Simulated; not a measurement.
# CdTe (F-43m): Ca in place of Cd, part 3 of 3

Aim: put Ca in place of Cd into a supercell of CdTe (F-43m) with 54 atoms, relax the atoms and find what it costs and how the neighbours respond.

DFT PBE, scalar-relativistic, plane waves, PAW.

## (4) The output, continued: Ca_Cd, charge +0, atoms relaxed at the host's cell

Output, continued:

```text
  k-point 2: bands = ["-95.4275", "-95.4275", "-95.4275", "-95.4275", "-95.4275", "-95.4275", "-95.4241", "-95.4241", "-95.4241", "-95.4241", "-95.4207", "-95.4207", "-95.4207", "-95.4207", "-95.4049", "-95.4049", "-95.4049", "-95.4049", "-95.4049", "-95.4049", "-95.4049", "-95.4049", "-95.4049", "-95.4049", "-95.4049", "-95.4049", "-56.4900", "-56.4900", "-56.4900", "-56.4900", "-56.4900", "-56.4900", "-56.4898", "-56.4898", "-56.4898", "-56.4898", "-56.4898", "-56.4898", "-56.4896", "-56.4896", "-56.4896", "-56.4896", "-56.4896", "-56.4896", "-56.4866", "-56.4866", "-56.4866", "-56.4866", "-56.4863", "-56.4863", "-56.4863", "-56.4863", "-56.4863", "-56.4863", "-56.4863", "-56.4863", "-56.4830", "-56.4830", "-56.4830", "-56.4830", "-56.4829", "-56.4829", "-56.4829", "-56.4829", "-56.4829", "-56.4829", "-56.4829", "-56.4829", "-56.4699", "-56.4699", "-56.4699", "-56.4699", "-56.4699", "-56.4699", "-56.4699", "-56.4699", "-56.4699", "-56.4699", "-56.4699", "-56.4699", "-56.4689", "-56.4689", "-56.4689", "-56.4689", "-56.4689", "-56.4689", "-56.4689", "-56.4689", "-56.4689", "-56.4689", "-56.4689", "-56.4689", "-56.4630", "-56.4630", "-56.4630", "-56.4630", "-56.4630", "-56.4630", "-56.4630", "-56.4630", "-56.4630", "-56.4630", "-56.4630", "-56.4630", "-34.0146", "-29.3330", "-29.3330", "-29.3329", "-29.3329", "-29.3329", "-29.3329", "-29.3327", "-29.3327", "-29.3327", "-29.3327", "-29.3327", "-29.3327", "-29.3315", "-29.3315", "-29.3315", "-29.3315", "-29.3315", "-29.3314", "-29.3313", "-29.3313", "-29.3313", "-29.3313", "-29.3313", "-29.3313", "-29.3305", "-29.3305", "-29.3305", "-29.3305", "-29.3305", "-29.3304", "-29.3304", "-29.3304", "-29.3303", "-29.3303", "-29.3303", "-29.3302", "-29.3298", "-29.3298", "-29.3297", "-29.3297", "-29.3296", "-29.3296", "-29.3296", "-29.3295", "-29.3295", "-29.3295", "-29.3295", "-29.3295", "-29.3292", "-29.3292", "-29.3292", "-29.3269", "-29.3269", "-29.3269", "-29.3269", "-29.3269", "-29.3268", "-29.3268", "-29.3268", "-29.3252", "-29.3251", "-29.3251", "-29.3251", "-29.3251", "-29.3251", "-29.3251", "-29.3251", "-29.3250", "-29.3250", "-29.3250", "-29.3250", "-29.3239", "-29.3239", "-29.3239", "-29.3239", "-29.3239", "-29.3238", "-29.3238", "-29.3238", "-29.3238", "-29.3238", "-29.3238", "-29.3238", "-29.3232", "-29.3232", "-29.3103", "-29.3103", "-29.3103", "-29.3101", "-29.3101", "-29.3101", "-29.3067", "-29.3066", "-29.3066", "-29.3066", "-29.3066", "-29.3066", "-29.3058", "-29.3058", "-29.3058", "-29.3056", "-29.3056", "-29.3056", "-29.3004", "-29.3004", "-29.3004", "-29.3004", "-29.3003", "-29.3003", "-29.2980", "-29.2980", "-29.2980", "-29.2980", "-29.2980", "-29.2978", "-29.1107", "-29.1107", "-29.1107", "-29.1107", "-29.1107", "-29.1107", "-29.1107", "-29.1107", "-29.0428", "-29.0428", "-29.0428", "-29.0428", "-29.0428", "-29.0427", "-29.0427", "-29.0427", "-29.0271", "-29.0271", "-29.0271", "-29.0263", "-15.0433", "-15.0433", "-15.0433", "-4.1596", "-4.1448", "-4.0791", "-4.0694", "-4.0694", "-4.0258", "-3.9174", "-3.9170", "-3.9157", "-3.9157", "-3.9145", "-3.9132", "-3.9125", "-3.9125", "-3.9118", "-3.9110", "-3.9110", "-3.9107", "-3.8672", "-3.8607", "-3.8607", "-3.8357", "-3.8348", "-3.7318", "-3.6765", "-3.6765", "-3.6686", "-1.4954", "-1.4954", "-1.4925", "-1.4925", "-1.4899", "-1.4889", "-1.4825", "-1.4825", "-1.4792", "-1.4753", "-1.4741", "-1.4741", "-1.4600", "-1.4599", "-1.4598", "-1.4598", "-1.4542", "-1.4535", "-1.4535", "-1.4528", "-1.4521", "-1.4510", "-1.4509", "-1.4509", "-1.4480", "-1.4477", "-1.4470", "-1.4470", "-1.4462", "-1.4440", "-1.4440", "-1.4428", "-1.4398", "-1.4382", "-1.4379", "-1.4379", "-1.4373", "-1.4361", "-1.4359", "-1.4349", "-1.4334", "-1.4334", "-1.4259", "-1.4220", "-1.4189", "-1.4189", "-1.4111", "-1.4103", "-1.4087", "-1.4087", "-1.4067", "-1.3905", "-1.3905", "-1.3811", "-1.3464", "-1.3458", "-1.3458", "-1.3450", "-1.3395", "-1.3395", "-1.3388", "-1.3383", "-1.3379", "-1.3379", "-1.3363", "-1.3363", "-1.3363", "-1.3351", "-1.3243", "-1.3213", "-1.3212", "-1.3198", "-1.3188", "-1.3188", "-1.3154", "-1.3154", "-1.3140", "-1.3140", "-1.3135", "-1.3100", "-1.3100", "-1.3083", "-1.3057", "-1.3032", "-1.3016", "-1.2991", "-1.2983", "-1.2982", "-1.2981", "-1.2981", "-1.2944", "-1.2944", "-1.2943", "-1.2920", "-1.2920", "-1.2905", "-1.2891", "-1.2878", "-1.2878", "-1.2871", "-1.2868", "-1.2868", "-1.2866", "-1.2865", "-1.2814", "-1.2783", "-1.2783", "-1.2774", "-1.2765", "-1.0771", "-1.0771", "-1.0389", "-1.0241", "-1.0241", "-1.0198", "-1.0167", "-1.0127", "-1.0043", "-0.9859", "-0.9859", "-0.9743", "-0.9736", "-0.9726", "-0.9726", "-0.9397", "-0.8897", "-0.8432", "-0.8432", "-0.8388", "-0.8288", "2.5473", "2.6189", "2.6207", "2.6207", "2.6399", "2.6513", "2.6513", "2.6546", "2.6590", "2.6825", "2.6883", "2.6883", "2.8456", "2.9955", "3.0027", "3.0095", "3.0095", "3.0145", "3.0416", "3.0416", "3.6915", "3.9737", "3.9737", "4.0024", "4.3370", "4.5826", "4.5861", "4.5896", "4.5896", "4.6787", "4.6869", "4.6869", "4.6875", "4.6902", "4.6902", "4.7065", "4.7223", "4.7480", "4.7530", "4.7530", "4.8264", "4.8818", "4.9233", "4.9233", "4.9585", "5.0527", "5.0730", "5.0730", "5.0803", "5.1051", "5.1051", "5.1644", "5.3212", "5.3615", "5.3855", "5.3859", "5.3859", "5.4041", "5.4146", "5.4186", "5.4186", "5.4321", "5.5261", "5.5261", "5.5577", "5.5785", "5.5785", "5.5799", "5.5916", "5.6038", "5.6053", "5.7168", "5.7168", "5.9944", "5.9944", "6.0899", "6.0899", "6.2398", "6.2437", "6.2437", "6.2664", "8.8362", "8.8695", "9.0543", "9.0543", "9.0751", "9.0820", "9.2059", "9.2094", "9.2183", "9.2183", "9.2405", "9.2541", "9.2541", "9.2645", "9.3653", "9.4327", "9.7856", "9.9198", "9.9198", "9.9346", "9.9568", "9.9568", "10.0118", "10.0345", "10.0871", "10.0978", "10.0978", "10.2275", "10.2275", "10.2342", "10.3192", "10.4622", "10.4844", "10.5645", "10.5645", "10.6547", "10.6880", "10.6977", "10.7227", "10.7253", "10.7856", "10.7937", "10.8235", "10.8235", "11.0598", "11.1872", "11.1872", "11.2584", "11.2728", "11.2783", "11.2783", "11.3262", "11.3262", "11.4372", "11.5170", "11.5509", "11.5509", "11.7226", "11.7447", "11.7505", "11.8187", "11.8187", "11.9008", "11.9050", "11.9240", "11.9240", "12.0159", "12.0159", "12.0602", "12.0602", "12.1331", "12.1530", "12.1851", "12.2146", "12.2146", "12.2298", "12.2298", "12.2802", "12.4530", "12.4544", "12.4736", "12.5176", "12.5292", "12.5292", "12.8948", "12.8948", "12.9006", "13.0118", "13.0402", "13.0785", "13.0785", "13.1025", "13.1025", "13.1125", "13.1519", "13.1630", "13.2384"]
--- Relaxed structure (4 steps of the walk, 4 accepted, 0 SCFs on fresh bases) ---
  F+E_penalty+E_count = -404918.09481640 eV   max|allowed force component| = 1.983e-2 eV/Å
  atoms:
    - { symbol: Ca, position: [0.6666666666666666, 0.6666666666666666, 0.6666666666666666] }
    - { symbol: Cd, position: [0.6669088061718765, 0.3303544042328651, 0.6669088061718765] }
    - { symbol: Cd, position: [0.6669088061718765, 0.002494650090048345, 0.6669088061718765] }
    - { symbol: Cd, position: [0.6669088061718765, 0.6669088061718765, 0.3303544042328651] }
    - { symbol: Cd, position: [0.6670811702807228, 0.33319516546198125, 0.33319516546198125] }
    - { symbol: Cd, position: [0.6669088061718764, 0.002494650090048456, 0.3303544042328652] }
    - { symbol: Cd, position: [0.6669088061718765, 0.6669088061718765, 0.002494650090048345] }
    - { symbol: Cd, position: [0.6669088061718764, 0.3303544042328652, 0.002494650090048456] }
    - { symbol: Cd, position: [0.6667909115507924, -4.141496137527456e-5, -4.141496137527456e-5] }
    - { symbol: Cd, position: [0.3303544042328651, 0.6669088061718765, 0.6669088061718765] }
    - { symbol: Cd, position: [0.33319516546198125, 0.33319516546198125, 0.6670811702807228] }
    - { symbol: Cd, position: [0.3303544042328652, 0.002494650090048456, 0.6669088061718764] }
    - { symbol: Cd, position: [0.33319516546198125, 0.6670811702807228, 0.33319516546198125] }
    - { symbol: Cd, position: [0.33319516546198125, 0.33319516546198125, 0.33319516546198125] }
    - { symbol: Cd, position: [0.33336806423925075, -3.4730905917490507e-5, 0.33336806423925075] }
    - { symbol: Cd, position: [0.3303544042328652, 0.6669088061718764, 0.002494650090048456] }
    - { symbol: Cd, position: [0.33336806423925075, 0.3333680642392508, -3.4730905917490507e-5] }
    - { symbol: Cd, position: [0.3333680642392507, -3.473090591746275e-5, -3.473090591746275e-5] }
    - { symbol: Cd, position: [0.002494650090048345, 0.6669088061718765, 0.6669088061718765] }
    - { symbol: Cd, position: [0.002494650090048456, 0.3303544042328652, 0.6669088061718764] }
    - { symbol: Cd, position: [-4.141496137527456e-5, -4.141496137527456e-5, 0.6667909115507924] }
    - { symbol: Cd, position: [0.002494650090048456, 0.6669088061718764, 0.3303544042328652] }
    - { symbol: Cd, position: [-3.4730905917490507e-5, 0.3333680642392508, 0.33336806423925075] }
    - { symbol: Cd, position: [-3.473090591746275e-5, -3.473090591746275e-5, 0.3333680642392507] }
    - { symbol: Cd, position: [-4.141496137527616e-5, 0.6667909115507925, -4.141496137527616e-5] }
    - { symbol: Cd, position: [-3.473090591747173e-5, 0.33336806423925075, -3.473090591747173e-5] }
    - { symbol: Cd, position: [-4.1414961375276086e-5, -4.141496137527608e-5, -4.1414961375276235e-5] }
    - { symbol: Te, position: [0.5786711936401407, 0.5786711936401407, 0.5786711936401407] }
    - { symbol: Te, position: [0.5827483146734564, 0.2505850186598769, 0.5827483146734564] }
    - { symbol: Te, position: [0.5786711936401407, 0.9306530857462443, 0.5786711936401407] }
    - { symbol: Te, position: [0.5827483146734564, 0.5827483146734564, 0.2505850186598769] }
    - { symbol: Te, position: [0.5827483146734566, 0.25058501865987687, 0.2505850186598768] }
    - { symbol: Te, position: [0.5834969261672918, 0.9166769020515906, 0.24981593639619365] }
    - { symbol: Te, position: [0.5786711936401407, 0.5786711936401407, 0.9306530857462443] }
    - { symbol: Te, position: [0.5834969261672918, 0.2498159363961937, 0.9166769020515906] }
    - { symbol: Te, position: [0.5834969261672918, 0.9166769020515905, 0.9166769020515906] }
    - { symbol: Te, position: [0.2505850186598769, 0.5827483146734564, 0.5827483146734564] }
    - { symbol: Te, position: [0.2505850186598768, 0.25058501865987687, 0.5827483146734566] }
    - { symbol: Te, position: [0.24981593639619365, 0.9166769020515906, 0.5834969261672918] }
    - { symbol: Te, position: [0.2505850186598768, 0.5827483146734566, 0.2505850186598768] }
    - { symbol: Te, position: [0.2499087863036373, 0.2499087863036373, 0.2499087863036373] }
    - { symbol: Te, position: [0.2499087863036373, 0.9169403077557547, 0.2499087863036373] }
    - { symbol: Te, position: [0.24981593639619365, 0.5834969261672919, 0.9166769020515906] }
    - { symbol: Te, position: [0.24990878630363733, 0.24990878630363733, 0.9169403077557547] }
    - { symbol: Te, position: [0.2498159363961936, 0.9166769020515905, 0.9166769020515906] }
    - { symbol: Te, position: [0.9306530857462443, 0.5786711936401407, 0.5786711936401407] }
    - { symbol: Te, position: [0.9166769020515906, 0.2498159363961937, 0.5834969261672918] }
    - { symbol: Te, position: [0.9166769020515906, 0.9166769020515905, 0.5834969261672918] }
    - { symbol: Te, position: [0.9166769020515906, 0.5834969261672919, 0.24981593639619365] }
    - { symbol: Te, position: [0.9169403077557547, 0.24990878630363733, 0.24990878630363733] }
    - { symbol: Te, position: [0.9166769020515906, 0.9166769020515905, 0.2498159363961936] }
    - { symbol: Te, position: [0.9166769020515906, 0.5834969261672918, 0.9166769020515906] }
    - { symbol: Te, position: [0.9166769020515906, 0.2498159363961936, 0.9166769020515906] }
    - { symbol: Te, position: [0.9166666666666666, 0.9166666666666666, 0.9166666666666666] }
```

Run time: 3.8 min. Hardware: 8 threads of Arm Neoverse V2, shared host; peak memory 12 GiB.

Relaxation path:

```
step  energy from step 1 (eV/cell)  largest force component (eV/Å)
   1                        0.0000                          0.5346
   2                       -0.2408                          0.1561
   3                       -0.2684                          0.0198
   4                       -0.2684                          0.0198
```

Step 1 is the start. Step 4 solves the same geometry again.

The largest move, 0.16 Å, is shared by several atoms, Te34 among them.

It ends with free energy -404918.095 eV, gap on the mesh 0.67 eV.

Density in a lattice plane of the grid's cell (edges 14.04 and 14.04 Å, at 0.667 of the third edge), which holds Ca and Cd.

Ten even steps from '0' (0.01 e/Å³) to '9' (25.59 e/Å³):
```
110000001100000011000000
000000000000000000000000
000000000000000000000000
000000000000000000000000
000000000000000000000000
400000033000000110000002
730000017200000021000000
000000000000000000000000
000000000000000000000000
000000000000000000000000
000000000000000000000000
000000000000000000000000
710000037100000371000002
430000004200000043000000
000000000000000000000000
000000000000000000000000
000000000000000000000000
000000000000000000000000
100000021000000110000001
920000029200000292000002
```
Columns run along the first of these edges and rows up along the second, over one cell in 24 and 20 even steps from the bottom left corner. Atoms in the plane (fractional): Ca at (0.67, 0.67), Cd at (0.67, 0.33), Cd at (0.67, 0.00), Cd at (0.33, 0.67), Cd at (0.33, 0.33), Cd at (0.33, 0.00), Cd at (0.00, 0.67), Cd at (0.00, 0.33), Cd at (1.00, 1.00).

ELF in the same plane.

Values, 12 rows by 12 columns:
```
0.18 0.17 0.63 0.62 0.18 0.17 0.61 0.60 0.18 0.17 0.63 0.61
0.51 0.05 0.51 0.63 0.51 0.05 0.58 0.77 0.57 0.05 0.52 0.63
0.18 0.05 0.05 0.18 0.18 0.05 0.02 0.11 0.13 0.02 0.05 0.17
0.89 0.18 0.49 0.20 0.88 0.18 0.57 0.16 0.76 0.13 0.57 0.18
0.19 0.18 0.63 0.62 0.20 0.17 0.61 0.75 0.16 0.11 0.77 0.60
0.58 0.05 0.51 0.63 0.50 0.05 0.57 0.61 0.57 0.02 0.58 0.61
0.18 0.05 0.05 0.18 0.18 0.05 0.05 0.17 0.18 0.05 0.05 0.17
0.89 0.18 0.51 0.19 0.88 0.18 0.50 0.20 0.88 0.18 0.51 0.18
0.19 0.18 0.63 0.62 0.19 0.18 0.63 0.62 0.20 0.18 0.63 0.62
0.51 0.05 0.50 0.63 0.51 0.05 0.51 0.63 0.49 0.05 0.51 0.63
0.18 0.05 0.05 0.18 0.18 0.05 0.05 0.18 0.18 0.05 0.05 0.17
0.91 0.18 0.51 0.19 0.89 0.18 0.58 0.19 0.89 0.18 0.51 0.18
```
Columns run along the first of these edges and rows up along the second, over one cell in 12 and 12 even steps from the bottom left corner. Atoms in the plane (fractional): Ca at (0.67, 0.67), Cd at (0.67, 0.33), Cd at (0.67, 0.00), Cd at (0.33, 0.67), Cd at (0.33, 0.33), Cd at (0.33, 0.00), Cd at (0.00, 0.67), Cd at (0.00, 0.33), Cd at (1.00, 1.00).

Both are smooth fields of the valence electrons: close to the nuclei they are not physical.

Maxima of ELF outside the ion cores: 0.81 on the Te–Ca line, 1.3 Å from Te; 0.70 beside Te, off the lines to its neighbours, 1.3 Å from Te; 0.69 on the Te–Cd line, 1.3 Å from Te.

## (5) The neighbours

| state | neighbours of the first change (round the atom where it ends) | largest move from the ideal sites (Å) | cell moment (μB) | gap on the mesh (eV) |
| --- | --- | --- | --- | --- |
| ideal sites | 4 Te at 2.87 Å |  | 0.00 |  |
| charge 0 | 4 Te at 3.03 Å | 0.16 | 0.00 | 0.67 |

## (6) Results

The summary covers parts 1 to 3.

| quantity | value |
| --- | --- |
| formation energy, neutral | -1.68 eV |
| largest move, neutral | 0.16 Å |

What this shows: With atoms taken from and given to the elements' standard states, the neutral defect gains 1.68 eV; that is one limit of the chemical potentials, and it holds no correction for gases. A gain means that this limit lies outside the range in which the host is stable, or that the atom binds strongly. In the neutral cell the 4 nearest neighbours move out by 0.16 Å on average. A cell of 54 atoms is small: the defect feels its images, and no test of size was made.
